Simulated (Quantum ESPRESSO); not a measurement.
Write the native input for Quantum ESPRESSO 7.5 that does the following.

- Task: band structure
- Functional: PBEsol
- Potentials or basis: GBRV 1.5 PBEsol
- Cutoff: 612 eV
- Density cutoff: 4898 eV
- k mesh: 9 × 9 × 9
- Occupations: fermi-dirac, width 0.05 eV
- Spin: collinear spin, ferromagnetic start
- Starting moments: [0.0, 0.0, 0.0, 4.0, 4.0] μB
- Mixing beta: 0.3
- Most SCF iterations: 120
- SCF threshold: 1e-09 Ry

The system is BaMn2As2.

```
CELL_PARAMETERS angstrom
-2.13184 2.13184 6.69049
2.13184 -2.13184 6.69049
2.13184 2.13184 -6.69049
ATOMIC_POSITIONS crystal
Ba 0.00000 0.00000 0.00000
As 0.36192 0.36192 0.00000
As 0.63808 0.63808 0.00000
Mn 0.25000 0.75000 0.50000
Mn 0.75000 0.25000 0.50000
```

The cell is a database's computed one.

These files were run (other wordings do the same):

pw.in

```
&CONTROL
  calculation = 'scf'
  prefix = 'pwscf'
  outdir = './tmp'
  pseudo_dir = './pseudo'
  tprnfor = .true.
  tstress = .true.
  disk_io = 'low'
/
&SYSTEM
  ibrav = 0
  celldm(1) = 8
  nat = 5
  ntyp = 3
  ecutwfc = 45
  ecutrho = 360
  nbnd = 37
  occupations = 'smearing'
  smearing = 'fd'
  degauss = 0.00367493
  nspin = 2
  starting_magnetization(1) = 0
  starting_magnetization(2) = 0
  starting_magnetization(3) = 0.2667
/
&ELECTRONS
  conv_thr = 1d-09
  electron_maxstep = 120
  mixing_beta = 0.3
/
ATOMIC_SPECIES
Ba   137.3270 ba_pbesol_v1.uspp.F.UPF
As    74.9216 as_pbesol_v1.uspp.F.UPF
Mn    54.9380 mn_pbesol_v1.5.uspp.F.UPF
CELL_PARAMETERS alat
 -0.5035741596993   0.5035741596993   1.5803981602362
  0.5035741596993  -0.5035741596993   1.5803981602362
  0.5035741596993   0.5035741596993  -1.5803981602362
ATOMIC_POSITIONS crystal
Ba     0.0000000000    0.0000000000    0.0000000000
As     0.3619232800    0.3619232800    0.0000000000
As     0.6380767200    0.6380767200    0.0000000000
Mn     0.2500000000    0.7500000000    0.5000000000
Mn     0.7500000000    0.2500000000    0.5000000000
K_POINTS automatic
9 9 9 0 0 0
```

bands.in

```
&CONTROL
  calculation = 'bands'
  prefix = 'pwscf'
  outdir = './tmp'
  pseudo_dir = './pseudo'
  disk_io = 'low'
  verbosity = 'high'
/
&SYSTEM
  ibrav = 0
  celldm(1) = 8
  nat = 5
  ntyp = 3
  ecutwfc = 45
  ecutrho = 360
  nbnd = 37
  occupations = 'smearing'
  smearing = 'fd'
  degauss = 0.00367493
  nspin = 2
  starting_magnetization(1) = 0
  starting_magnetization(2) = 0
  starting_magnetization(3) = 0.2667
/
&ELECTRONS
  conv_thr = 1d-08
  electron_maxstep = 120
  mixing_beta = 0.3
  diago_full_acc = .true.
  startingwfc = 'random'
/
ATOMIC_SPECIES
Ba   137.3270 ba_pbesol_v1.uspp.F.UPF
As    74.9216 as_pbesol_v1.uspp.F.UPF
Mn    54.9380 mn_pbesol_v1.5.uspp.F.UPF
CELL_PARAMETERS alat
 -0.5035741596993   0.5035741596993   1.5803981602362
  0.5035741596993  -0.5035741596993   1.5803981602362
  0.5035741596993   0.5035741596993  -1.5803981602362
ATOMIC_POSITIONS crystal
Ba     0.0000000000    0.0000000000    0.0000000000
As     0.3619232800    0.3619232800    0.0000000000
As     0.6380767200    0.6380767200    0.0000000000
Mn     0.2500000000    0.7500000000    0.5000000000
Mn     0.7500000000    0.2500000000    0.5000000000
K_POINTS crystal
60
 0.0000000000  0.0000000000  0.0000000000 1
-0.0555555556  0.0555555556  0.0000000000 1
-0.1111111111  0.1111111111  0.0000000000 1
-0.1666666667  0.1666666667  0.0000000000 1
-0.2222222222  0.2222222222  0.0000000000 1
-0.2777777778  0.2777777778  0.0000000000 1
-0.3333333333  0.3333333333  0.0000000000 1
-0.3888888889  0.3888888889  0.0000000000 1
-0.4444444444  0.4444444444  0.0000000000 1
-0.5000000000  0.5000000000  0.0000000000 1
-0.5000000000  0.5000000000 -0.0507649365 1
-0.4625637447  0.4625637447 -0.0882011917 1
-0.4251274894  0.4251274894 -0.1256374470 1
-0.3876912341  0.3876912341 -0.1630737023 1
-0.3502549788  0.3502549788 -0.2005099576 1
-0.3128187235  0.3128187235 -0.2379462129 1
-0.2753824682  0.2753824682 -0.2753824682 1
-0.2360421156  0.2360421156 -0.2360421156 1
-0.1967017630  0.1967017630 -0.1967017630 1
-0.1573614104  0.1573614104 -0.1573614104 1
-0.1180210578  0.1180210578 -0.1180210578 1
-0.0786807052  0.0786807052 -0.0786807052 1
-0.0393403526  0.0393403526 -0.0393403526 1
 0.0000000000  0.0000000000  0.0000000000 1
 0.1250000000  0.1250000000 -0.1250000000 1
 0.2500000000  0.2500000000 -0.2500000000 1
 0.3750000000  0.3750000000 -0.3750000000 1
 0.5000000000  0.5000000000 -0.5000000000 1
 0.4625637447  0.5374362553 -0.5374362553 1
 0.4251274894  0.5748725106 -0.5748725106 1
 0.3876912341  0.6123087659 -0.6123087659 1
 0.3502549788  0.6497450212 -0.6497450212 1
 0.3128187235  0.6871812765 -0.6871812765 1
 0.2753824682  0.7246175318 -0.7246175318 1
 0.1376912341  0.6123087659 -0.6123087659 1
 0.0000000000  0.5000000000 -0.5000000000 1
-0.0312500000  0.5312500000 -0.4687500000 1
-0.0625000000  0.5625000000 -0.4375000000 1
-0.0937500000  0.5937500000 -0.4062500000 1
-0.1250000000  0.6250000000 -0.3750000000 1
-0.1562500000  0.6562500000 -0.3437500000 1
-0.1875000000  0.6875000000 -0.3125000000 1
-0.2187500000  0.7187500000 -0.2812500000 1
-0.2500000000  0.7500000000 -0.2500000000 1
-0.0996175318  0.8496175318 -0.3750000000 1
 0.0507649365  0.9492350635 -0.5000000000 1
 0.0916044877  0.9083955123 -0.5000000000 1
 0.1324440389  0.8675559611 -0.5000000000 1
 0.1732835901  0.8267164099 -0.5000000000 1
 0.2141231414  0.7858768586 -0.5000000000 1
 0.2549626926  0.7450373074 -0.5000000000 1
 0.2958022438  0.7041977562 -0.5000000000 1
 0.3366417951  0.6633582049 -0.5000000000 1
 0.3774813463  0.6225186537 -0.5000000000 1
 0.4183208975  0.5816791025 -0.5000000000 1
 0.4591604488  0.5408395512 -0.5000000000 1
 0.5000000000  0.5000000000 -0.5000000000 1
-0.5000000000  0.5000000000  0.0000000000 1
-0.3750000000  0.6250000000 -0.1250000000 1
-0.2500000000  0.7500000000 -0.2500000000 1
```

Potentials or basis: GBRV 1.5 PBEsol.

Launch:

```bash
$ OMP_NUM_THREADS=1 mpirun -n 2 pw.x -nk 2 -in pw.in > pw.out
$ OMP_NUM_THREADS=1 mpirun -n 2 pw.x -nk 2 -in bands.in > bands.out
```

It gave:

| Item | Value |
| --- | --- |
| Pressure | -6.5 GPa |
| Largest force | 0.715 eV/Å |
| Band gap on the k mesh | none (metal or under the smearing width) |
| Net moment | 7.87 μB per cell |
| Absolute moment | 8.24 μB per cell |
| Site moments | Ba +0.05; As -0.06; Mn +3.63 μB |
| Valence electrons inside the program's atomic spheres | Ba 8.02; As 3.05; Mn 13.31 |

Caveat: some levels on the path didn't converge; spin-orbit coupling is left out, which moves the levels of the heavy elements; only a ferromagnetic start was run, and an antiferromagnetic order may lie lower in energy.

Run time: 19 min on 2 MPI ranks on Arm Neoverse V2, with other jobs on the host, peak memory 1.2 GiB a rank.
